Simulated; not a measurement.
# LiHg: elastic constants, part 2 of 2

Aim: for LiHg, tighten the relaxation for response calculations and compute the elastic constants.

DFT PBE, scalar-relativistic, plane waves, PAW. The steps go on from the part before.

## Step 3: Elastic constants, atoms relaxed

The input, input.yaml:

```yaml
crystal:
  lattice:
    - [3.3431380863, 0.0, 0.0]
    - [0.0, 3.3431380863, 0.0]
    - [0.0, 0.0, 3.3431380863]
  atoms:
    - { symbol: Li, position: [0.0, 0.0, 0.0] }
    - { symbol: Hg, position: [0.5, 0.5, 0.5] }
basis:
  ecutwfc: 420
kpoints:
  mp_grid: { grid: [12, 12, 12] }
hamiltonian:
  xc: pbe
scf:
  occupations: { method: fermi_dirac, width: 0.15 }
output:
  forces: true
  stress: true
  eigenvalues: true
elastic:
  mode: relaxed_ion
  amplitude: 0.005
```

The run is started by

```bash
$ dft run input.yaml --threads 1 --pin off --max-ram 2560MiB --backend cpu --events-out ev --progress --plain --runs-dir out
```

What it wrote:

```text
Warning: RAYON_NUM_THREADS=1 ignored (pool sized by the plan → 1); use --threads N
band count auto-derived: 17 (N_el = 23.0; filled up to band 12; 16 by the electrons, moments and atoms)
Engine: dft, x86_64-unknown-linux-gnu
Pseudopotentials: kind: paw
Pseudopotential: Li, paw, valence charge 3, recommended cutoff 420 eV (normal), Li.paw
Pseudopotential: Hg, paw, valence charge 20, recommended cutoff 420 eV (normal), Hg.paw
Functional definition: PBE
  parameter kappa = 0.804
  parameter beta = 0.06672455060314922
  exchange = pbe_x(kappa = kappa, mu = beta*pi^2/3)
  correlation = pbe_c(beta = beta)
Crystal: 2 atoms, lattice volume = 37.365 Å³
Basis set: ecut = 420 eV, 739 PW (Γ), exchange–correlation on 48×48×48 points (8 copies of the dense FFT grid, shifted against one another)
Bands: 17, of which v1, the nominal top of the filled ones, is band 12 counted from 1 (11 counted from 0)
Symmetry: 48 space group operations
Space group: Pm-3m (ITA 221), of the structure as read, at distance tolerance 3.3e-5 Å
k-points: 84 of 1728
Non-local potential: Li, projectors of the file, l = 0: 3, l = 1: 2, l = 2: 1
Non-local potential: Hg, projectors of the file, l = 0: 3, l = 1: 2, l = 2: 2, l = 3: 1
PAW form: soft (Blöchl's): semilocal exchange-correlation on the pseudo side does not see the compensation charge
PAW one-centre angular grid: Li, 110 points (default); XC on 64 Gauss nodes
PAW one-centre angular grid: Hg, 590 points (default); XC on 64 Gauss nodes
Initial density: superposition of atomic densities (neutral atoms: chi_scale 0, normalization atom), corrected by the library's trained network
Initial wavefunctions: pseudopotential atomic-orbital guess
Functional: x = pbe(κ = 0.804, μ = 0.2195149727645171), c = pbe(β = 0.06672455060314922)
SCF iter   1: F=—  HF=-14018.922943 eV  |F-HF|=—  |Δ(HF+E_count)|=         —  Δρ=8.06e-4  dr2=2.20e-4  ethr=1.77e-3  ⟨swp⟩=5.2  Hψ=6534  notcnv=0
preconditioner: auto → none  [metal: Δε(μ)=0.099 eV  Ē_g=13.469 eV  σ=0.150 eV  W_gap=0.16  n_scr=6 (ndim 8)  ℏωp=21.9 eV  f_vac=0.000  D(μ)=0.66/eV (n_scr^D=0)  sad-step TF]
SCF iter   2: F=—  HF=-14018.923380 eV  |F-HF|=—  |Δ(HF+E_count)|=   4.37e-4  Δρ=4.18e-4  dr2=4.90e-5  ethr=9.58e-7  ⟨swp⟩=3.1  Hψ=3223  notcnv=0
SCF iter   3: F=—  HF=-14018.923398 eV  |F-HF|=—  |Δ(HF+E_count)|=   1.80e-5  Δρ=1.07e-4  dr2=5.18e-6  ethr=2.13e-7  ⟨swp⟩=2.6  Hψ=1932  notcnv=0
SCF iter   4: F=—  HF=-14018.923388 eV  |F-HF|=—  |Δ(HF+E_count)|=   9.36e-6  Δρ=3.53e-5  dr2=3.89e-7  ethr=2.25e-8  ⟨swp⟩=2.0  Hψ=1947  notcnv=0
SCF iter   5: F=—  HF=-14018.923397 eV  |F-HF|=—  |Δ(HF+E_count)|=   9.19e-6  Δρ=1.12e-5  dr2=5.14e-8  ethr=1.69e-9  ⟨swp⟩=2.1  Hψ=2290  notcnv=0
SCF iter   6: F=—  HF=-14018.923397 eV  |F-HF|=—  |Δ(HF+E_count)|=   1.27e-8  Δρ=1.35e-6  dr2=6.31e-10  ethr=2.23e-10  ⟨swp⟩=2.3  Hψ=2045  notcnv=0
SCF iter   7: F=—  HF=-14018.923397 eV  |F-HF|=—  |Δ(HF+E_count)|=  1.24e-10  Δρ=8.17e-8  dr2=1.84e-12  ethr=2.74e-12  ⟨swp⟩=2.0  Hψ=1954  notcnv=0
SCF iter   8: F=-14018.923397 eV  HF=-14018.923397 eV  |F-HF|=1.09e-11  |Δ(HF+E_count)|=  9.09e-12  Δρ=5.18e-9  dr2=1.15e-14  ethr=1.00e-12  ⟨swp⟩=5.3  Hψ=4700  notcnv=0
SCF 1 converged in 8 iterations: F = -14018.923397 eV  dr2 = 1.15e-14
Crystal: 2 atoms, lattice volume = 36.991 Å³
Symmetry: 16 space group operations
k-points: 196 of 1728
Initial density: handed on by an earlier stage of this run
Initial wavefunctions: those handed on with the density
iter 1 solved again at ethr=1.50e-6 eV; its pass at ethr=3.10e-3 eV (dr2=3.46e-4 eV) is discarded
SCF iter   1: F=—  HF=-14018.923083 eV  |F-HF|=—  |Δ(HF+E_count)|=         —  Δρ=6.82e-4  dr2=3.13e-4  ethr=1.50e-6  ⟨swp⟩=2.0  Hψ=19787  notcnv=0  defer=3
preconditioner: auto → none  [metal: Δε(μ)=0.079 eV  Ē_g=13.529 eV  σ=0.150 eV  W_gap=0.13  n_scr=6 (ndim 8)  ℏωp=22.0 eV  f_vac=0.000  D(μ)=0.66/eV (n_scr^D=0)]
SCF iter   2: F=—  HF=-14018.922984 eV  |F-HF|=—  |Δ(HF+E_count)|=   9.91e-5  Δρ=3.74e-4  dr2=3.29e-5  ethr=1.36e-6  ⟨swp⟩=2.0  Hψ=4555  notcnv=0  defer=3
SCF iter   3: F=—  HF=-14018.922975 eV  |F-HF|=—  |Δ(HF+E_count)|=   8.51e-6  Δρ=1.02e-4  dr2=3.28e-6  ethr=1.43e-7  ⟨swp⟩=2.2  Hψ=5352  notcnv=0  defer=3
SCF iter   4: F=—  HF=-14018.922971 eV  |F-HF|=—  |Δ(HF+E_count)|=   4.40e-6  Δρ=2.96e-5  dr2=1.87e-7  ethr=1.43e-8  ⟨swp⟩=1.8  Hψ=3520  notcnv=0  defer=3
SCF iter   5: F=—  HF=-14018.922977 eV  |F-HF|=—  |Δ(HF+E_count)|=   6.07e-6  Δρ=4.53e-6  dr2=3.18e-9  ethr=8.14e-10  ⟨swp⟩=2.2  Hψ=4089  notcnv=0  defer=3
SCF iter   6: F=—  HF=-14018.922977 eV  |F-HF|=—  |Δ(HF+E_count)|=   2.16e-9  Δρ=2.83e-7  dr2=1.32e-11  ethr=1.38e-11  ⟨swp⟩=2.1  Hψ=4861  notcnv=0  defer=3
SCF iter   7: F=—  HF=-14018.922977 eV  |F-HF|=—  |Δ(HF+E_count)|=  1.82e-11  Δρ=2.33e-8  dr2=1.92e-13  ethr=5.72e-14 (applied; sched 1.00e-12)  ⟨swp⟩=2.1  Hψ=5048  notcnv=0  defer=68
SCF iter   8: F=-14018.922977 eV  HF=-14018.922977 eV  |F-HF|=3.64e-12  |Δ(HF+E_count)|=  3.64e-12  Δρ=3.04e-9  dr2=2.59e-15  ethr=1.00e-12  ⟨swp⟩=3.9  Hψ=9434  notcnv=0
SCF 2 converged in 8 iterations: F = -14018.922977 eV  dr2 = 2.59e-15
Crystal: 2 atoms, lattice volume = 37.738 Å³
iter 1 solved again at ethr=4.46e-9 eV; its pass at ethr=3.10e-3 eV (dr2=1.03e-6 eV) is discarded
SCF iter   1: F=—  HF=-14018.922579 eV  |F-HF|=—  |Δ(HF+E_count)|=         —  Δρ=3.45e-4  dr2=1.05e-6  ethr=4.46e-9  ⟨swp⟩=2.1  Hψ=18727  notcnv=0  defer=6
preconditioner: auto → none  [metal: Δε(μ)=0.054 eV  Ē_g=13.406 eV  σ=0.150 eV  W_gap=0.09  n_scr=6 (ndim 8)  ℏωp=21.8 eV  f_vac=0.000  D(μ)=0.67/eV (n_scr^D=0)]
SCF iter   2: F=—  HF=-14018.922897 eV  |F-HF|=—  |Δ(HF+E_count)|=   3.18e-4  Δρ=1.73e-4  dr2=2.41e-7  ethr=4.46e-9  ⟨swp⟩=2.0  Hψ=4627  notcnv=0  defer=6
SCF iter   3: F=—  HF=-14018.922993 eV  |F-HF|=—  |Δ(HF+E_count)|=   9.64e-5  Δρ=1.51e-5  dr2=3.29e-8  ethr=1.05e-9  ⟨swp⟩=2.1  Hψ=4722  notcnv=0  defer=6
SCF iter   4: F=—  HF=-14018.922994 eV  |F-HF|=—  |Δ(HF+E_count)|=   4.57e-7  Δρ=1.65e-6  dr2=6.58e-10  ethr=1.43e-10  ⟨swp⟩=2.0  Hψ=4680  notcnv=0  defer=6
SCF iter   5: F=—  HF=-14018.922994 eV  |F-HF|=—  |Δ(HF+E_count)|=   4.78e-9  Δρ=3.69e-7  dr2=2.04e-11  ethr=2.86e-12  ⟨swp⟩=2.2  Hψ=4905  notcnv=0  defer=6
SCF iter   6: F=—  HF=-14018.922994 eV  |F-HF|=—  |Δ(HF+E_count)|=  2.00e-10  Δρ=4.61e-8  dr2=3.72e-13  ethr=8.87e-14 (applied; sched 1.00e-12)  ⟨swp⟩=2.1  Hψ=5146  notcnv=0  defer=58
SCF iter   7: F=-14018.922994 eV  HF=-14018.922994 eV  |F-HF|=7.28e-12  |Δ(HF+E_count)|=  9.09e-12  Δρ=1.46e-8  dr2=4.09e-14  ethr=1.00e-12  ⟨swp⟩=4.0  Hψ=9868  notcnv=0
SCF 3 converged in 7 iterations: F = -14018.922994 eV  dr2 = 4.09e-14
Crystal: 2 atoms, lattice volume = 37.552 Å³
SCF iter   1: F=—  HF=-14018.923187 eV  |F-HF|=—  |Δ(HF+E_count)|=         —  Δρ=1.82e-4  dr2=2.56e-7  ethr=1.00e-12  ⟨swp⟩=8.6  Hψ=22666  notcnv=0  defer=3
preconditioner: auto → none  [metal: Δε(μ)=0.051 eV  Ē_g=13.440 eV  σ=0.150 eV  W_gap=0.08  n_scr=6 (ndim 8)  ℏωp=21.8 eV  f_vac=0.000  D(μ)=0.67/eV (n_scr^D=0)]
SCF iter   2: F=—  HF=-14018.923267 eV  |F-HF|=—  |Δ(HF+E_count)|=   7.91e-5  Δρ=9.10e-5  dr2=6.40e-8  ethr=1.00e-12  ⟨swp⟩=2.6  Hψ=6748  notcnv=0  defer=3
SCF iter   3: F=—  HF=-14018.923293 eV  |F-HF|=—  |Δ(HF+E_count)|=   2.63e-5  Δρ=4.54e-7  dr2=9.97e-11  ethr=1.00e-12  ⟨swp⟩=2.7  Hψ=5240  notcnv=0  defer=3
SCF iter   4: F=—  HF=-14018.923293 eV  |F-HF|=—  |Δ(HF+E_count)|=  4.55e-11  Δρ=1.48e-7  dr2=9.96e-12  ethr=4.34e-13 (applied; sched 1.00e-12)  ⟨swp⟩=2.6  Hψ=4473  notcnv=0  defer=5
SCF iter   5: F=—  HF=-14018.923293 eV  |F-HF|=—  |Δ(HF+E_count)|=  5.46e-12  Δρ=1.36e-7  dr2=7.33e-12  ethr=4.33e-14 (applied; sched 1.00e-12)  ⟨swp⟩=2.1  Hψ=5309  notcnv=0  defer=68
SCF iter   6: F=—  HF=-14018.923293 eV  |F-HF|=—  |Δ(HF+E_count)|=    0.00e0  Δρ=4.62e-8  dr2=9.22e-13  ethr=3.18e-14 (applied; sched 1.00e-12)  ⟨swp⟩=2.3  Hψ=4475  notcnv=0  defer=68
SCF iter   7: F=-14018.923293 eV  HF=-14018.923293 eV  |F-HF|=3.64e-12  |Δ(HF+E_count)|=  3.64e-12  Δρ=1.21e-8  dr2=6.05e-14  ethr=1.00e-12  ⟨swp⟩=2.8  Hψ=11183  notcnv=0
SCF 4 converged in 7 iterations: F = -14018.923293 eV  dr2 = 6.05e-14
Crystal: 2 atoms, lattice volume = 37.178 Å³
SCF iter   1: F=—  HF=-14018.923289 eV  |F-HF|=—  |Δ(HF+E_count)|=         —  Δρ=3.30e-5  dr2=8.37e-9  ethr=1.00e-12  ⟨swp⟩=8.9  Hψ=22836  notcnv=0  defer=8
preconditioner: auto → none  [metal: Δε(μ)=0.052 eV  Ē_g=13.510 eV  σ=0.150 eV  W_gap=0.09  n_scr=6 (ndim 8)  ℏωp=22.0 eV  f_vac=0.000  D(μ)=0.66/eV (n_scr^D=0)]
SCF iter   2: F=—  HF=-14018.923291 eV  |F-HF|=—  |Δ(HF+E_count)|=   2.46e-6  Δρ=1.65e-5  dr2=2.09e-9  ethr=1.00e-12  ⟨swp⟩=2.0  Hψ=6430  notcnv=0  defer=8
SCF iter   3: F=—  HF=-14018.923292 eV  |F-HF|=—  |Δ(HF+E_count)|=   8.20e-7  Δρ=2.30e-7  dr2=2.13e-11  ethr=1.00e-12  ⟨swp⟩=2.0  Hψ=4794  notcnv=0  defer=8
SCF iter   4: F=—  HF=-14018.923292 eV  |F-HF|=—  |Δ(HF+E_count)|=    0.00e0  Δρ=6.51e-8  dr2=5.63e-13  ethr=9.25e-14 (applied; sched 1.00e-12)  ⟨swp⟩=2.0  Hψ=4488  notcnv=0  defer=57
SCF iter   5: F=-14018.923292 eV  HF=-14018.923292 eV  |F-HF|=9.09e-12  |Δ(HF+E_count)|=  7.28e-12  Δρ=1.32e-8  dr2=2.30e-14  ethr=1.00e-12  ⟨swp⟩=4.0  Hψ=9915  notcnv=0
SCF 5 converged in 5 iterations: F = -14018.923292 eV  dr2 = 2.30e-14
Crystal: 2 atoms, lattice volume = 37.364 Å³
Symmetry: 8 space group operations
k-points: 301 of 1728
iter 1 solved again at ethr=2.61e-8 eV; its pass at ethr=3.10e-3 eV (dr2=6.01e-6 eV) is discarded
SCF iter   1: F=—  HF=-14018.922940 eV  |F-HF|=—  |Δ(HF+E_count)|=         —  Δρ=2.76e-4  dr2=6.11e-6  ethr=2.61e-8  ⟨swp⟩=2.9  Hψ=33390  notcnv=0  defer=9
preconditioner: auto → none  [metal: Δε(μ)=0.020 eV  Ē_g=13.476 eV  σ=0.150 eV  W_gap=0.03  n_scr=6 (ndim 8)  ℏωp=21.9 eV  f_vac=0.000  D(μ)=0.66/eV (n_scr^D=0)]
SCF iter   2: F=—  HF=-14018.923064 eV  |F-HF|=—  |Δ(HF+E_count)|=   1.24e-4  Δρ=1.38e-4  dr2=1.46e-6  ethr=2.61e-8  ⟨swp⟩=1.0  Hψ=5018  notcnv=0  defer=9
SCF iter   3: F=—  HF=-14018.923104 eV  |F-HF|=—  |Δ(HF+E_count)|=   4.01e-5  Δρ=5.45e-6  dr2=5.80e-9  ethr=6.33e-9  ⟨swp⟩=2.0  Hψ=7168  notcnv=0  defer=9
SCF iter   4: F=—  HF=-14018.923104 eV  |F-HF|=—  |Δ(HF+E_count)|=   1.77e-8  Δρ=7.76e-7  dr2=1.21e-10  ethr=2.52e-11  ⟨swp⟩=2.1  Hψ=8255  notcnv=0  defer=9
SCF iter   5: F=—  HF=-14018.923104 eV  |F-HF|=—  |Δ(HF+E_count)|=  6.37e-11  Δρ=2.26e-7  dr2=1.79e-11  ethr=5.27e-13 (applied; sched 1.00e-12)  ⟨swp⟩=2.0  Hψ=8137  notcnv=0  defer=15
SCF iter   6: F=—  HF=-14018.923104 eV  |F-HF|=—  |Δ(HF+E_count)|=  3.64e-12  Δρ=9.37e-8  dr2=2.62e-12  ethr=7.79e-14 (applied; sched 1.00e-12)  ⟨swp⟩=2.1  Hψ=8022  notcnv=0  defer=97
SCF iter   7: F=—  HF=-14018.923104 eV  |F-HF|=—  |Δ(HF+E_count)|=  1.09e-11  Δρ=2.79e-8  dr2=2.27e-13  ethr=1.14e-14 (applied; sched 1.00e-12)  ⟨swp⟩=2.3  Hψ=7108  notcnv=0  defer=99
SCF iter   8: F=-14018.923104 eV  HF=-14018.923104 eV  |F-HF|=5.46e-12  |Δ(HF+E_count)|=  1.82e-12  Δρ=4.77e-9  dr2=6.20e-15  ethr=1.00e-12  ⟨swp⟩=4.0  Hψ=14681  notcnv=0
SCF 6 converged in 8 iterations: F = -14018.923104 eV  dr2 = 6.20e-15
iter 1 solved again at ethr=1.62e-9 eV; its pass at ethr=3.10e-3 eV (dr2=3.74e-7 eV) is discarded
SCF iter   1: F=—  HF=-14018.922959 eV  |F-HF|=—  |Δ(HF+E_count)|=         —  Δρ=2.12e-4  dr2=3.68e-7  ethr=1.62e-9  ⟨swp⟩=2.1  Hψ=28754  notcnv=0  defer=10
preconditioner: auto → none  [metal: Δε(μ)=0.019 eV  Ē_g=13.476 eV  σ=0.150 eV  W_gap=0.03  n_scr=6 (ndim 8)  ℏωp=21.9 eV  f_vac=0.000  D(μ)=0.66/eV (n_scr^D=0)]
SCF iter   2: F=—  HF=-14018.923069 eV  |F-HF|=—  |Δ(HF+E_count)|=   1.11e-4  Δρ=1.06e-4  dr2=8.97e-8  ethr=1.60e-9  ⟨swp⟩=2.0  Hψ=7094  notcnv=0  defer=10
SCF iter   3: F=—  HF=-14018.923104 eV  |F-HF|=—  |Δ(HF+E_count)|=   3.50e-5  Δρ=3.11e-6  dr2=3.05e-9  ethr=3.90e-10  ⟨swp⟩=2.0  Hψ=7199  notcnv=0  defer=10
SCF iter   4: F=—  HF=-14018.923104 eV  |F-HF|=—  |Δ(HF+E_count)|=   5.95e-9  Δρ=6.04e-7  dr2=5.76e-11  ethr=1.33e-11  ⟨swp⟩=2.1  Hψ=6987  notcnv=0  defer=10
SCF iter   5: F=—  HF=-14018.923104 eV  |F-HF|=—  |Δ(HF+E_count)|=  3.69e-10  Δρ=1.34e-7  dr2=2.72e-12  ethr=2.50e-13 (applied; sched 1.00e-12)  ⟨swp⟩=2.0  Hψ=7859  notcnv=0  defer=17
SCF iter   6: F=-14018.923104 eV  HF=-14018.923104 eV  |F-HF|=0.00e0  |Δ(HF+E_count)|=  9.09e-12  Δρ=1.58e-8  dr2=4.47e-14  ethr=1.00e-12  ⟨swp⟩=2.5  Hψ=17327  notcnv=0
SCF 7 converged in 6 iterations: F = -14018.923104 eV  dr2 = 4.47e-14
SCF iter   1: F=—  HF=-14018.923270 eV  |F-HF|=—  |Δ(HF+E_count)|=         —  Δρ=1.26e-4  dr2=1.23e-7  ethr=1.00e-12  ⟨swp⟩=8.3  Hψ=33608  notcnv=0  defer=6
preconditioner: auto → none  [metal: Δε(μ)=0.010 eV  Ē_g=13.476 eV  σ=0.150 eV  W_gap=0.02  n_scr=6 (ndim 8)  ℏωp=21.9 eV  f_vac=0.000  D(μ)=0.66/eV (n_scr^D=0)]
SCF iter   2: F=—  HF=-14018.923308 eV  |F-HF|=—  |Δ(HF+E_count)|=   3.77e-5  Δρ=6.32e-5  dr2=3.07e-8  ethr=1.00e-12  ⟨swp⟩=2.6  Hψ=10088  notcnv=0  defer=6
SCF iter   3: F=—  HF=-14018.923321 eV  |F-HF|=—  |Δ(HF+E_count)|=   1.26e-5  Δρ=3.16e-7  dr2=4.30e-11  ethr=1.00e-12  ⟨swp⟩=2.6  Hψ=7615  notcnv=0  defer=6
SCF iter   4: F=—  HF=-14018.923321 eV  |F-HF|=—  |Δ(HF+E_count)|=  4.18e-11  Δρ=2.59e-7  dr2=3.17e-11  ethr=1.87e-13 (applied; sched 1.00e-12)  ⟨swp⟩=2.0  Hψ=7023  notcnv=0  defer=35
SCF iter   5: F=—  HF=-14018.923321 eV  |F-HF|=—  |Δ(HF+E_count)|=  1.09e-11  Δρ=6.47e-8  dr2=1.27e-12  ethr=1.38e-13 (applied; sched 1.00e-12)  ⟨swp⟩=2.0  Hψ=7037  notcnv=0  defer=60
SCF iter   6: F=-14018.923321 eV  HF=-14018.923321 eV  |F-HF|=3.64e-12  |Δ(HF+E_count)|=  3.64e-12  Δρ=8.63e-9  dr2=1.33e-14  ethr=1.00e-12  ⟨swp⟩=4.0  Hψ=15191  notcnv=0
SCF 8 converged in 6 iterations: F = -14018.923321 eV  dr2 = 1.33e-14
SCF iter   1: F=—  HF=-14018.923270 eV  |F-HF|=—  |Δ(HF+E_count)|=         —  Δρ=1.26e-4  dr2=1.23e-7  ethr=1.00e-12  ⟨swp⟩=8.6  Hψ=35210  notcnv=0  defer=6
SCF iter   2: F=—  HF=-14018.923308 eV  |F-HF|=—  |Δ(HF+E_count)|=   3.77e-5  Δρ=6.32e-5  dr2=3.07e-8  ethr=1.00e-12  ⟨swp⟩=2.5  Hψ=10086  notcnv=0  defer=6
SCF iter   3: F=—  HF=-14018.923321 eV  |F-HF|=—  |Δ(HF+E_count)|=   1.26e-5  Δρ=3.15e-7  dr2=4.25e-11  ethr=1.00e-12  ⟨swp⟩=2.6  Hψ=7615  notcnv=0  defer=6
SCF iter   4: F=—  HF=-14018.923321 eV  |F-HF|=—  |Δ(HF+E_count)|=  4.55e-11  Δρ=2.55e-7  dr2=3.09e-11  ethr=1.85e-13 (applied; sched 1.00e-12)  ⟨swp⟩=2.0  Hψ=7023  notcnv=0  defer=27
SCF iter   5: F=—  HF=-14018.923321 eV  |F-HF|=—  |Δ(HF+E_count)|=  7.28e-12  Δρ=6.55e-8  dr2=1.31e-12  ethr=1.34e-13 (applied; sched 1.00e-12)  ⟨swp⟩=2.0  Hψ=7037  notcnv=0  defer=49
SCF iter   6: F=-14018.923321 eV  HF=-14018.923321 eV  |F-HF|=1.82e-12  |Δ(HF+E_count)|=  3.64e-12  Δρ=8.76e-9  dr2=1.37e-14  ethr=1.00e-12  ⟨swp⟩=4.0  Hψ=15201  notcnv=0
SCF 9 converged in 6 iterations: F = -14018.923321 eV  dr2 = 1.37e-14
SCF converged after 8 iterations
Free energy (F): -14018.923397 eV
Harris-Foulkes:  -14018.923397 eV  (|F-HF|=1.09e-11)
Internal energy: -14018.874076 eV  (E = F + TS)
E sigma→0 (E₀):  -14018.898737 eV
Entropy (-TS):   -0.049321 eV (-24.661 meV/atom)
Fermi energy:    10.552356 eV
--- Per-component energies (eV) ---
  E_band       = -544.539088
  E_kinetic    = 626.110497
  E_local      = -3081.323628  (includes V_loc(G=0)·N_el)
  E_nonlocal   = 37.583284
  E_hartree    = 1302.037972
  E_xc         = -232.005589
  E_vxc        = -277.257982  (∫ρ·V_xc dr)
  E_paw        = -9964.861166  (= ΣΔE_a)
  E_vpaw       = -453.728087  (= ΣTr[D̂ρ^β])
  E_aug_tail   = 0.000892  (compensation charges beyond the density's cutoff)
  E_ewald      = -2706.416337
  E_smearing   = -0.049321  (= −TS)
  E_closure    = 0.000000  (closes the sum)
  Σ components = -14018.923397   (vs F -14018.923397, Δ=0.00e0)
--- Forces (eV/Å), atoms counted from 1 ---
  atom   1  Li    -0.00000000    -0.00000000    -0.00000000
  atom   2  Hg     0.00000000    -0.00000000     0.00000000
  max |Σ_I F_I| component: 1.27e-29 eV/Å
--- Stress (GPa, compression-positive) ---
       -0.000951       0.000000       0.000000
       -0.000000      -0.000951       0.000000
        0.000000       0.000000      -0.000951
  P = ⅓ Tr σ = -0.0010 GPa (-0.010 kbar)
--- Band table (eV; the first three rows and the last of 84) ---
  k-point 0: bands = ["-104.7051", "-53.1237", "-53.1237", "-53.1237", "-35.9032", "2.5770", "2.7680", "2.7680", "3.8332", "3.8332", "3.8332", "15.5681", "15.5681", "15.5681", "20.4834", "20.4834", "21.1569"]
  k-point 1: bands = ["-104.7051", "-53.1244", "-53.1237", "-53.1237", "-35.9030", "2.6505", "2.7753", "2.8281", "3.8055", "3.8055", "3.8356", "14.8566", "15.7071", "15.7071", "20.4763", "20.8465", "21.5526"]
  k-point 2: bands = ["-104.7051", "-53.1264", "-53.1235", "-53.1235", "-35.9025", "2.7303", "2.7952", "3.1419", "3.7312", "3.7312", "3.8422", "13.3937", "16.1145", "16.1145", "20.4557", "20.8703", "23.0493"]
  k-point 83: bands = ["-104.7046", "-53.1330", "-53.1330", "-53.1330", "-35.8962", "2.8720", "2.8720", "2.8720", "4.2602", "4.2602", "11.3175", "12.9274", "12.9274", "12.9274", "15.5240", "15.5240", "15.5240"]
--- Elastic constants: 2 strain directions × 4 members + reference (group order 48) ---
  dense FFT box of the reference and of every strained cell: 24×24×24
  strains applied: 11, 23; error gains: componentwise 1.00 (the most a stress slope's error grows in a printed constant), spectral 1.73 (1 for all six strains in a standard setting)
  C = ∂σ_k/∂η_j (tension-positive GPa; Voigt order 11 22 33 23 13 12):
        35.031     28.569     28.569     -0.000     -0.000     -0.000
        28.569     35.031     28.569     -0.000     -0.000     -0.000
        28.569     28.569     35.031     -0.000     -0.000     -0.000
        -0.000     -0.000     -0.000     24.944      0.000      0.000
         0.000      0.000     -0.000     -0.000     24.944      0.000
        -0.000      0.000      0.000      0.000     -0.000     24.944
  reference stress σ⁰ (GPa):      0.001      0.001      0.001     -0.000     -0.000      0.000
  C* (energy form; C + prestress term) asymmetry max|C*_kj − C*_jk| = 2.132e-14 GPa — a small one proves nothing (zero by symmetry where the batch's group is 432, −43m or m−3m); a large one is finite-difference/SCF noise where every solve meets its electron count
  moduli (Voigt/Reuss/Hill, GPa): K = 30.72/30.72/30.72   G = 16.26/6.76/11.51   E = 30.70   ν = 0.333
  mechanically stable: yes (min eigenvalue of sym C = 6.46 GPa)
  strain η (Voigt 11):  stress-route row diagonal C_11 = 35.03 GPa, energy-path curvature d²(F+E_count+ΔE)/dδ²/Ω₀ = 35.19 GPa
    cells at ±δ against ±2δ: C11 35.08 and 35.21 GPa, apart by 0.38 % of the column's largest entry
         δ    σ_11 (GPa)             F (eV)   n_scf  n_hpsi   n_pw
    -1.000e-2      -0.3637      -14018.9229771       8   59378    740   relax 0 steps, max|allowed force component| 2.53e-29 eV/Å
    -5.000e-3      -0.1776      -14018.9232922       5   51195    740   relax 0 steps, max|allowed force component| 3.84e-28 eV/Å
     5.000e-3       0.1731      -14018.9232929       7   62824    746   relax 0 steps, max|allowed force component| 1.89e-29 eV/Å
     1.000e-2       0.3404      -14018.9229937       7   55407    756   relax 0 steps, max|allowed force component| 1.51e-28 eV/Å
  strain η (Voigt 23):  stress-route row diagonal C_44 = 24.94 GPa, energy-path curvature d²(F+E_count+ΔE)/dδ²/Ω₀ = 25.08 GPa
    cells at ±δ against ±2δ: C44 24.94 and 24.93 GPa, apart by 0.04 % of the column's largest entry
         δ    σ_23 (GPa)             F (eV)   n_scf  n_hpsi   n_pw
    -1.000e-2      -0.2493      -14018.9231041       8   95985    743   relax 0 steps, max|allowed force component| 5.05e-29 eV/Å
    -5.000e-3      -0.1247      -14018.9233207       6   86370    743   relax 0 steps, max|allowed force component| 1.27e-29 eV/Å
     5.000e-3       0.1247      -14018.9233207       6   84766    743   relax 0 steps, max|allowed force component| 1.97e-31 eV/Å
     1.000e-2       0.2493      -14018.9231041       6   79418    743   relax 0 steps, max|allowed force component| 3.94e-31 eV/Å
```

Run time: 57 s. Hardware: 1 thread of Intel Xeon Platinum 8259CL at 2.50GHz (Skylake/Cascade Lake), shared host; peak memory 0.52 GiB.

Derived from the tensor and the density, 9.223 g/cm³, with v_l = √((B+4G/3)/ρ), v_t = √(G/ρ), v_m = [(2/v_t³+1/v_l³)/3]^(−1/3) and Θ = (ħ/k_B)·v_m·(6π²n/V)^(1/3):

| quantity | value |
| --- | --- |
| bulk modulus B | 30.7 GPa |
| shear modulus G | 11.5 GPa |
| B/G | 2.67 |
| universal anisotropy index | 7.02 |
| sound speeds v_l, v_t | 2235, 1117 m/s |
| Debye temperature Θ | 141 K |

Young's modulus by Cartesian direction:

```csv
direction,E (GPa)
"(1, 0, 0)",9
"(0, 1, 0)",9
"(0, 0, 1)",9
"(1, 1, 0)",25
"(1, 0, 1)",25
"(0, 1, 1)",25
"(1, 1, 1)",59
```

## Step 4: Results

The summary covers parts 1 to 2.

```
                    quantity           value
 C11, C12, C44 (relaxed-ion)  35, 29, 25 GPa
B, G, E (Hill) (relaxed-ion)  31, 12, 31 GPa
 Poisson ratio (relaxed-ion)            0.33
           Debye temperature           141 K
```

In words: The tensor is positive definite (least eigenvalue 6 GPa), so the crystal resists every homogeneous strain. B/G = 2.67 lies over 1.75, which by Pugh's rule of thumb suggests ductile behaviour; Young's modulus ranges from about 9 to 59 GPa with direction. The runs treat Hg without spin-orbit coupling. In a metal such response values depend on mesh and smearing, which were not converged here.
